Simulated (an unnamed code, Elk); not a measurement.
ZrS2: the valence top measured from core levels

```yaml
crystal:
  lattice:
    - [3.63000, 0.00000, 0.00000]
    - [-1.81500, 3.14367, 0.00000]
    - [0.00000, 0.00000, 5.85000]
  atoms:
    - { symbol: Zr, position: [0.00000, 0.00000, 0.00000] }
    - { symbol: S, position: [0.33333, 0.66667, 0.24920] }
    - { symbol: S, position: [0.66667, 0.33333, 0.75080] }
```

Atom numbers follow the list: Zr1, S2, S3.

The cell is COD entry 5910006, as deposited and not checked against the literature; nothing was relaxed.

These are results of DFT, PBE, all-electron APW+lo, Dirac cores, scalar-relativistic bands (Elk 11.2.3 with local patches), not measurements.

Settings: a Γ-centred 9×9×5 k mesh, Fermi–Dirac smearing of 0.0136 eV, R·Kmax = 8 on the mean sphere radius, lmax = 10, no spin polarisation; local orbitals for empty d or f shells were added to the species files; the unnamed code's LAPW agrees with Elk's plain run of this crystal within 0.15 eV in the gap (where the two part, Elk's levels and gaps are left out).

The cell is scaled evenly. Fractional coordinates are held (clamped ions).

Sphere radii are held at Zr 2.40, S 2.03 bohr; cores are solved by the Dirac equation on point nuclei.

Only quantities that a quadratic follows smoothly over the whole series are listed; rougher ones are left out.

```tsv
ln(V/Vcell)	Zr 3d5/2 below the valence top (eV)	S 2p3/2 below the valence top (eV)
-0.0619	167.760	148.879
-0.0408	167.867	148.865
-0.0202	167.971	148.853
-0.0101	168.022	148.847
0.0000	168.074	148.843
0.0100	168.121	148.836
0.0198	168.169	148.832
0.0583	168.356	148.815
```

(1) Fit the series: how does the valence top move against each core level?

(2) One run, at ln(V/Vcell) = 0.0392, is withheld. Predict its row.

Results:

(1) Least-squares fits y = p0 + p1 x + p2 x² to the rows give Zr 3d5/2 below the valence top (eV): p1 = 4.95, p2 = -1.5; S 2p3/2 below the valence top (eV): p1 = -0.527, p2 = 1.1. Were the core levels fixed on an absolute scale, p1 would be the deformation potential of the valence top; they shift too, and differently on each atom.

(2) The fits give 168.264, 148.823; the run gave 168.264, 148.823.

Wall time of the runs with 3 atoms in the input: unnamed code, 60 s. They ran on one thread of various Arm Neoverse and Intel Xeon processors. The times give a sense of scale. The hosts were shared, so the times are rough. The unnamed code was a development build.
